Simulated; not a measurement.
An input for the program (NbC (Niobocarbide)):

File input.yaml:

```yaml
crystal:
  lattice: { a: 4.4691, b: 4.4691, c: 4.4691, alpha: 90.0, beta: 90.0, gamma: 90.0 }
  space_group: 225
  reduce_to_primitive: true
  atoms:
    - { symbol: Nb, wyckoff: "4a", position: [0.0, 0.0, 0.0] }
    - { symbol: C, wyckoff: "4b", position: [0.5, 0.0, 0.0] }
hamiltonian:
  xc: revpbe
  pseudopotentials: { kind: paw }
  hubbard:
    sites: [{ species: Nb, l: d, u_eff: 3.5 }]
    projectors: all-electron-ortho-atomic
    double_counting: amf
kpoints:
  mp_grid: { grid: [10, 10, 10] }
scf:
  occupations: { method: fermi_dirac, width: 0.1 }
output:
  eigenvalues: true
dielectric:
  method: response
```

Potentials or basis: built-in PAW.

Command:

```sh
$ dft run input.yaml --threads 1 --pin off --max-ram 2560MiB --backend cpu --events-out ev --progress --plain --runs-dir out
```

Task: What does the program do with it?

Result: The run stopped without a result. It printed:

Output:

```text
Error: inconsistent input (total_charge, dielectric): the neutral cell has an odd electron count (17.000), which no filling of whole bands holds here — the response to a homogeneous field is an insulator's; give the cell's own charge, if that leaves an even count, or lock an odd total moment (magnetization.spin_polarized: true, magnetization.spin_locking.lock_magnetization: hard, an odd magnetization.initial_magnetization), or remove dielectric
```

Cost: the run behind this (2 atoms in its input) lasted 0.16 s of wall time on one thread of Arm Neoverse V2, with a peak memory of 0.079 GiB. The host was shared with other jobs. The program was a development build.
